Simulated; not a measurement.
# P vacancy in EuCuP

Level of theory: PBEsol, collinear spin, scalar-relativistic; plane waves to 420 eV (PAW set soft_2), k-mesh 3×3×3.

The relaxed host crystal (no gap at this level of theory):

```
Cu Eu P
1.0
     3.98641    0.00000    0.00000
    -1.99320    3.45233    0.00000
     0.00000    0.00000    8.04954
Cu Eu P
2 2 2
Direct
  0.66667 0.33333 0.25000
  0.33333 0.66667 0.75000
  0.00000 0.00000 0.00000
  0.00000 0.00000 0.50000
  0.66667 0.33333 0.75000
  0.33333 0.66667 0.25000
```

Supercell of 24 atoms, rows of the matrix [[-2,-2,0],[2,0,0],[0,0,1]] times the cell vectors; P vacancy at (0.667, 0.333, 0.750) in fractions of the cell above. Atoms are relaxed at the host's cell. The cell loses 1 of its 8 P, so this is a heavily defective crystal.

Task: How does the lattice relax around the defect?

Result: Distances from the empty P site (Å), by shell of the perfect crystal:

| shell | perfect crystal | relaxed, charge 0 |
| --- | --- | --- |
| 3 Cu | 2.30 | 2.39 |
| 6 Eu | 3.06 | 3.05 |

```json
{"charge": "0", "moment of the cell (μB)": "56.48", "gap of the cell on the mesh (eV)": "0.00"}
```

At charge 0 the unpaired electrons sit on atoms with moments (μB): 8 Eu of 6.71.

Formation energy of the neutral defect: 3.96 eV, taking atoms from and to the elements' standard states (no corrections for gases), so it belongs to those chemical potentials alone.

Caveats: 4f shell without a U, which puts 4f levels too near the Fermi level; open f or d shells may hold a state above the lowest; small supercell, so energies and levels can be off by tenths of an eV; the atoms kept the symmetry of the start, so a distorted state could lie lower.

Wall times, where recorded: PBEsol cell relaxation (6 atoms), 53 s; PBEsol single point (24 atoms), 60 s; PBEsol relaxation (23 atoms), 4.9 min. They ran on 8 threads of Arm Neoverse N1. Launch command: `dft run input.yaml --threads 8 --pin off --max-ram 14336MiB --backend cpu --events-out ev --progress --plain --runs-dir out`. Each time covers all that its run computed. The machines were shared, and the program was a development build.
